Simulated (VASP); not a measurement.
# Assorted systems: band structure

PBE, VASP 6.6.1. Cutoff, mesh and other numerical settings are chosen for each system.

| System | Space group | Smallest gap over path and mesh (eV) |
|---|---|---|
| CsBr | Pm-3m | 4.409 |
| CsSnBr₃ | Pm-3m | 0.502 |
| AlRu | Pm-3m | 0.000 |
| Sn | I4_1/amd | 0.000 |
| Nb₃Sn | Pm-3n | 0.000 |
| I | Cmce | 1.291 |
| MgI₂ | P-3m1 | 3.451 |
| CsSnI₃ | Pm-3m | 0.315 |
| CuAu | P4/mmm | 0.000 |

Limits: Spin-orbit coupling is left out, which matters most with heavy elements; noted for CsBr, CsSnBr₃, I, MgI₂, CsSnI₃: PBE gaps are mostly well below measured ones.

## Input for Sn (I4_1/amd)

INCAR:
```
GGA = PE
ISMEAR = 1
SIGMA = 0.05
LWAVE = F
LCHARG = F
NBANDS = 39
PREC = Accurate
LASPH = T
LREAL = F
ALGO = Normal
EDIFF = 1E-7
NELM = 120
GGA_COMPAT = F
ENCUT = 480
KPAR = 2
```

KPOINTS:
```
Automatic mesh
0
Gamma
  15 15 15
  0 0 0
```

KPOINTS_OPT:
```
path GXMGZPNZ1M,XP
12
line-mode
reciprocal
 0.0000000000  0.0000000000  0.0000000000  G
 0.0000000000  0.0000000000  0.5000000000  X

 0.0000000000  0.0000000000  0.5000000000  X
-0.5000000000  0.5000000000  0.5000000000  M

-0.5000000000  0.5000000000  0.5000000000  M
 0.0000000000  0.0000000000  0.0000000000  G

 0.0000000000  0.0000000000  0.0000000000  G
 0.3239715651  0.3239715651 -0.3239715651  Z

 0.3239715651  0.3239715651 -0.3239715651  Z
 0.2500000000  0.2500000000  0.2500000000  P

 0.2500000000  0.2500000000  0.2500000000  P
 0.0000000000  0.5000000000  0.0000000000  N

 0.0000000000  0.5000000000  0.0000000000  N
-0.3239715651  0.6760284349  0.3239715651  Z1

-0.3239715651  0.6760284349  0.3239715651  Z1
-0.5000000000  0.5000000000  0.5000000000  M

 0.0000000000  0.0000000000  0.5000000000  X
 0.2500000000  0.2500000000  0.2500000000  P
```

POSCAR:
```
Sn
1.0
   -2.9401404553      2.9401404553      1.5993019889
    2.9401404553     -2.9401404553      1.5993019889
    2.9401404553      2.9401404553     -1.5993019889
Sn
2
Direct
    0.0000000000      0.0000000000      0.0000000000
    0.7500000000      0.2500000000      0.5000000000
```

Commands:
```
cat potpaw_PBE.64/Sn_d/POTCAR > POTCAR
mpirun -np 2 vasp_std > vasp.out
```

Cost: 9 timed runs behind this (PBE band structure; inputs of 2 to 8 atoms) needed 51 s to 19 min of wall time each (median 4.5 min), on 1 to 4 MPI ranks of various AMD EPYC and Intel Xeon processors. The hosts were shared, so the times are rough.
